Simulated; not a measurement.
# BiO (R3m): a series of runs, part 2 of 2

**3. Single point, HSE06, 20.33 Å³/atom (volume scaled by 0.94)**

File input:

```
crystal:
  lattice:
    - [1.9590728313, 1.1310712265, 3.0585898092]
    - [-1.9590728313, 1.1310712265, 3.0585898092]
    - [0.0, -2.262142453, 3.0585898092]
  atoms:
    - { symbol: Bi, position: [0.007272, 0.007272, 0.007272] }
    - { symbol: O, position: [0.267728, 0.267728, 0.267728] }
hamiltonian:
  xc: hse06
  pseudopotentials: { kind: paw }
kpoints:
  mp_grid: { grid: [6, 6, 6] }
scf:
  occupations: { method: fermi_dirac, width: 0.05 }
output:
  forces: true
  stress: true
  eigenvalues: true
```

Potentials or basis: built-in PAW.

Output:

```text
Warning: output.stress: scf.convergence.dr2_threshold = 1e-7 eV (the SCF's general default) is looser than the 2e-10 eV advised for a printed stress (1e-10 eV for each atom of the cell: 2). What an SCF threshold leaves in a stress goes as its square root, and in the free energy as the threshold itself, and one threshold admits the most on a small cell: of the crystals measured, under no hybrid functional and no lock of the moments, on runs that ended without the residual-converged pass, on stresses that held no estimate of that error, the worst erred by over 100 MPa in a component at 1e-7 eV an atom and by under 5 at 1e-10. Set scf.convergence.dr2_threshold to 2e-10 eV or tighter. The threshold is an SCF's pass mark: one that does not reach it within its budget of iterations ends unconverged, or closes short of it on a stop that the run arms, and scf.convergence.dr2_threshold's page says what that costs each kind of run
Warning: output.stress: scf.exx.energy_threshold = 1e-6 eV is looser than the 2e-8 eV advised for a stress under a hybrid functional (1e-8 eV for each atom of the cell: 2). Every SCF of the exchange loop can meet its threshold on dr2 while the loop round them stops early: no threshold on dr2 bounds what that leaves in the stress. Set scf.exx.energy_threshold to 2e-8 eV or tighter. The threshold is the loop's pass mark: a loop that does not reach it within its budget of cycles ends unconverged, and scf.exx.energy_threshold's page has the law
GPUs: using 1 of 1 available (devices: 1).
Engine: dft, x86_64-unknown-linux-gnu
Pseudopotentials: kind: paw
Pseudopotential: Bi, paw, valence charge 15, recommended cutoff 420 eV (normal), Bi.paw
Pseudopotential: O, paw, valence charge 6, recommended cutoff 420 eV (normal), O.paw
Functional definition: HSE06
  parameter a = 0.25
  parameter omega = 0.11/bohr
  exchange = pbe_x - a*pbe_x_sr(omega) + a*exact_x_sr(omega)
  correlation = pbe_c
device memory: the entry about to start is reckoned to put 0.5 GiB on a device that reports 41.9 GiB free (of which the cap on the GPU budget leaves the run 18.0 GiB)
GPU FFT provider: cuFFT
GPU libraries: cuBLAS 13.8.2, cuFFT 12.4.0, cuSOLVER 12.3.4
Crystal: 2 atoms, lattice volume = 40.664 Å³
[... 80 lines left out ...]
  E_local      = -1840.295454  (includes V_loc(G=0)·N_el)
  E_nonlocal   = 611.281295
  E_hartree    = 607.389505
  E_xc         = -181.275249
  E_vxc        = -190.618840  (∫ρ·V_xc dr)
  E_exx        = -53.601619  (= α·E_x^exact, valence–valence)
  E_paw        = -10815.034934  (= ΣΔE_a)
  E_vpaw       = -301.332475  (= ΣTr[D̂ρ^β])
  E_aug_tail   = 0.001856  (compensation charges beyond the density's cutoff)
  E_ewald      = -1769.506246
  E_core_change = 0.124792  (= ΣΔE_core)
  E_smearing   = -0.010152  (= −TS)
  E_closure    = -0.000000  (closes the sum)
  Σ components = -12965.450276   (vs F -12965.450276, Δ=0.00e0)
--- Forces (eV/Å), atoms counted from 1 ---
  atom   1  Bi    -0.00000000     0.00000000     0.01166319
  atom   2  O      0.00000000    -0.00000000    -0.01167375
  max |Σ_I F_I| component: 1.06e-5 eV/Å
--- Stress (GPa, compression-positive) ---
        3.019635       0.000000       0.000000
        0.000000       3.019635      -0.000000
       -0.000000      -0.000000       2.588207
  P = ⅓ Tr σ = 2.8758 GPa (28.758 kbar)
--- Band table (eV; the first three rows and the last of 32) ---
  k-point 0: bands = ["-15.3112", "-15.3112", "-15.2882", "-15.2356", "-15.2356", "-11.8005", "-0.4967", "5.2234", "5.2234", "5.5007", "13.5899", "13.5899", "13.9577", "16.9888", "21.5690"]
  k-point 1: bands = ["-15.3427", "-15.3015", "-15.2803", "-15.2357", "-15.2326", "-11.6055", "-0.8646", "5.0627", "5.3080", "5.4144", "12.1428", "13.8503", "14.0003", "18.6163", "20.8332"]
  k-point 2: bands = ["-15.4053", "-15.2898", "-15.2743", "-15.2281", "-15.2144", "-11.1798", "-1.6267", "4.7670", "5.0636", "5.4595", "11.2035", "14.0353", "14.2463", "18.2979", "20.5546"]
  k-point 31: bands = ["-15.4477", "-15.2904", "-15.2904", "-15.2029", "-15.2029", "-10.8827", "-1.5407", "4.6271", "4.6271", "4.7821", "11.4112", "13.7479", "13.7479", "17.7305", "21.5426"]
```

It used 25 s of CPU time on 1 × NVIDIA H100 80GB HBM3 with 2 threads of AMD EPYC 7R13 Processor (Zen 3) (shared host), which was overloaded at the time.

Results:

```
Free energy            : -12965.4503 eV
Pressure               : 2.9 GPa
Largest force          : 0.012 eV/Å
Band gap on the k mesh : none (metal or under the smearing width)
```

Caveat: spin-orbit coupling is left out, which moves the levels of the heavy elements; an odd number of electrons without spin polarisation forces a metal; a magnetic or distorted state may lie lower; the PAW data sets come from PBE, with cores solved anew for the run's functional, which leaves a small shift of forces and pressure; the thresholds are loose for stress.

**4. Single point, HSE06, 20.76 Å³/atom (volume scaled by 0.96)**

input: that of step 3 with these lines changed.

```diff
@@ -2,5 +2,5 @@
   lattice:
-    - [1.9590728313, 1.1310712265, 3.0585898092]
-    - [-1.9590728313, 1.1310712265, 3.0585898092]
-    - [0.0, -2.262142453, 3.0585898092]
+    - [1.9728695734, 1.1390367793, 3.0801298838]
+    - [-1.9728695734, 1.1390367793, 3.0801298838]
+    - [0.0, -2.2780735586, 3.0801298838]
   atoms:
```

It used 24 s of CPU time on 1 × NVIDIA H100 80GB HBM3 with 2 threads of AMD EPYC 7R13 Processor (Zen 3), with other jobs on the host, which was overloaded at the time.

The run converged. Its results:

- Free energy: -12965.4602 eV
- Pressure: 0.8 GPa
- Largest force: 0.025 eV/Å
- Band gap on the k mesh: none (metal or under the smearing width)

Caveat: spin-orbit coupling is left out, which moves the levels of the heavy elements; an odd number of electrons without spin polarisation forces a metal; a magnetic or distorted state may lie lower; the PAW data sets come from PBE, with cores solved anew for the run's functional, which leaves a small shift of forces and pressure; the thresholds are loose for stress.

**5. Single point, HSE06, 21.20 Å³/atom (volume scaled by 0.98)**

input: that of step 4 with these lines changed.

```diff
@@ -2,5 +2,5 @@
   lattice:
-    - [1.9728695734, 1.1390367793, 3.0801298838]
-    - [-1.9728695734, 1.1390367793, 3.0801298838]
-    - [0.0, -2.2780735586, 3.0801298838]
+    - [1.9864760004, 1.1468924536, 3.1013728301]
+    - [-1.9864760004, 1.1468924536, 3.1013728301]
+    - [0.0, -2.2937849072, 3.1013728301]
   atoms:
```

It used 25 s of CPU time on 1 × NVIDIA H100 80GB HBM3 with 2 threads of AMD EPYC 7R13 Processor (Zen 3), with other jobs on the host, which was overloaded at the time.

It converged, with:

| Item | Value |
| --- | --- |
| Free energy | -12965.4597 eV |
| Pressure | -1.0 GPa |
| Largest force | 0.037 eV/Å |
| Band gap on the k mesh | none (metal or under the smearing width) |

Caveat: spin-orbit coupling is left out, which moves the levels of the heavy elements; an odd number of electrons without spin polarisation forces a metal; a magnetic or distorted state may lie lower; the PAW data sets come from PBE, with cores solved anew for the run's functional, which leaves a small shift of forces and pressure; the thresholds are loose for stress.

**6. Single point, HSE06, 21.63 Å³/atom**

input: that of step 5 with these lines changed.

```diff
@@ -2,5 +2,5 @@
   lattice:
-    - [1.9864760004, 1.1468924536, 3.1013728301]
-    - [-1.9864760004, 1.1468924536, 3.1013728301]
-    - [0.0, -2.2937849072, 3.1013728301]
+    - [1.9998985427, 1.154641962, 3.1223286876]
+    - [-1.9998985427, 1.154641962, 3.1223286876]
+    - [0.0, -2.309283924, 3.1223286876]
   atoms:
```

Potentials or basis: built-in PAW.

Wall time 37 s (1 × NVIDIA H100 80GB HBM3 with 2 threads of AMD EPYC 7R13 (Zen 3), shared host); peak memory 2.3 GiB.

Results (log left out):

```
Free energy            : -12965.4497 eV
Pressure               : -2.7 GPa
Largest force          : 0.047 eV/Å
Band gap on the k mesh : none (metal or under the smearing width)
```

Caveat: spin-orbit coupling is left out, which moves the levels of the heavy elements; an odd number of electrons without spin polarisation forces a metal; a magnetic or distorted state may lie lower; the PAW data sets come from PBE, with cores solved anew for the run's functional, which leaves a small shift of forces and pressure; the thresholds are loose for stress.

**7. Single point, HSE06, 22.06 Å³/atom (volume scaled by 1.02)**

input: that of step 6 with these lines changed.

```diff
@@ -2,5 +2,5 @@
   lattice:
-    - [1.9998985427, 1.154641962, 3.1223286876]
-    - [-1.9998985427, 1.154641962, 3.1223286876]
-    - [0.0, -2.309283924, 3.1223286876]
+    - [2.0131432899, 1.1622888204, 3.1430069636]
+    - [-2.0131432899, 1.1622888204, 3.1430069636]
+    - [0.0, -2.3245776407, 3.1430069636]
   atoms:
```

It took 36 s on 1 × NVIDIA H100 80GB HBM3 with 2 threads of AMD EPYC 7R13 (Zen 3), shared host; peak memory 2.3 GiB.

Results (log left out):

```
Free energy            : -12965.4314 eV
Pressure               : -4.1 GPa
Largest force          : 0.056 eV/Å
Band gap on the k mesh : none (metal or under the smearing width)
```

Caveat: spin-orbit coupling is left out, which moves the levels of the heavy elements; an odd number of electrons without spin polarisation forces a metal; a magnetic or distorted state may lie lower; the PAW data sets come from PBE, with cores solved anew for the run's functional, which leaves a small shift of forces and pressure; the thresholds are loose for stress.

**8. Single point, HSE06, 22.50 Å³/atom (volume scaled by 1.04)**

input: that of step 7 with these lines changed.

```diff
@@ -2,5 +2,5 @@
   lattice:
-    - [2.0131432899, 1.1622888204, 3.1430069636]
-    - [-2.0131432899, 1.1622888204, 3.1430069636]
-    - [0.0, -2.3245776407, 3.1430069636]
+    - [2.0262160152, 1.1698363618, 3.1634166717]
+    - [-2.0262160152, 1.1698363618, 3.1634166717]
+    - [0.0, -2.3396727237, 3.1634166717]
   atoms:
```

Wall time 29 s (1 × NVIDIA H100 80GB HBM3 with 2 threads of AMD EPYC 7R13 (Zen 3), shared host); peak memory 2.3 GiB.

The run converged. Its results:

```
Free energy            : -12965.4056 eV
Pressure               : -5.4 GPa
Largest force          : 0.064 eV/Å
Band gap on the k mesh : none (metal or under the smearing width)
```

Caveat: spin-orbit coupling is left out, which moves the levels of the heavy elements; an odd number of electrons without spin polarisation forces a metal; a magnetic or distorted state may lie lower; the PAW data sets come from PBE, with cores solved anew for the run's functional, which leaves a small shift of forces and pressure; the thresholds are loose for stress.

**9. Single point, HSE06, 22.93 Å³/atom (volume scaled by 1.06)**

input: that of step 8 with these lines changed.

```diff
@@ -2,5 +2,5 @@
   lattice:
-    - [2.0262160152, 1.1698363618, 3.1634166717]
-    - [-2.0262160152, 1.1698363618, 3.1634166717]
-    - [0.0, -2.3396727237, 3.1634166717]
+    - [2.0391221977, 1.1772877498, 3.1835663657]
+    - [-2.0391221977, 1.1772877498, 3.1835663657]
+    - [0.0, -2.3545754995, 3.1835663657]
   atoms:
```

Potentials or basis: built-in PAW.

Run time: 37 s. Hardware: 1 × NVIDIA H100 80GB HBM3 with 2 threads of AMD EPYC 7R13 (Zen 3), shared host; peak memory 2.3 GiB.

Results (log left out):

```
Free energy            : -12965.3730 eV
Pressure               : -6.6 GPa
Largest force          : 0.071 eV/Å
Band gap on the k mesh : none (metal or under the smearing width)
```

Caveat: spin-orbit coupling is left out, which moves the levels of the heavy elements; an odd number of electrons without spin polarisation forces a metal; a magnetic or distorted state may lie lower; the PAW data sets come from PBE, with cores solved anew for the run's functional, which leaves a small shift of forces and pressure; the thresholds are loose for stress.

**10. Equation of state, HSE06**

This step only gathers the single runs of the series.

What came out:

```yaml
Equilibrium_volume: 20.96 Å³/atom
Bulk_modulus_at_fixed_shape_and_positions: 89 GPa
Pressure_derivative_of_the_bulk_modulus: 4.3
```

Energy against volume, from the lowest point:
```
volume (Å³/atom)  energy (meV/atom)
          20.332               4.97
          20.765               0.00
          21.197               0.26
          21.630               5.26
          22.063              14.39
          22.495              27.29
          22.928              43.60
```

Caveat: the cell was scaled at fixed shape and fractional positions, which overstates the stiffness of a crystal with free parameters, most of all of layers and chains; the PAW data sets were made with another functional, which shifts forces and pressure a little; spin-orbit coupling is left out, which moves the levels of the heavy elements.
